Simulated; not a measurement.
## Rh: the effect of functional

The system is Rh.

```xyz
2
Lattice="2.7126 0.0000 0.0000 -1.3563 2.3492 0.0000 0.0000 0.0000 4.3988" Properties=species:S:1:pos:R:3 pbc="T T T"
Rh    0.0000    1.5661    1.0997
Rh    1.3563    0.7831    3.2991
```

This isn't the form of Rh at room conditions, which is fcc.

The cell isn't the ideal one: volume scaled by 0.98.

Alike in all runs:

```yaml
Program: an electronic-structure code
Task: single point
Potentials_or_basis: all-electron LAPW, scalar-relativistic
Cutoff: 274 eV (chosen from the basis error)
Basis_error_allowed: 0.001 eV/atom
k_mesh: 11 × 11 × 6
Occupations: fermi-dirac, width 0.05 eV
Spin: no spin polarisation
```

One run gave: pressure -4.7 GPa. Which functional did it use?
A. LDA
B. r2SCAN
C. PBEsol

B.

```csv
functional,pressure (GPa)
LDA,-14.9
PBEsol,-9.0
r2SCAN,-4.7
```

Cost: 3 timed runs behind this (inputs of 2 atoms) needed 22 to 32 s of wall time each, on one thread of Intel Xeon at 2.7 GHz. The hosts were shared, so the times are rough. The program was a development build.
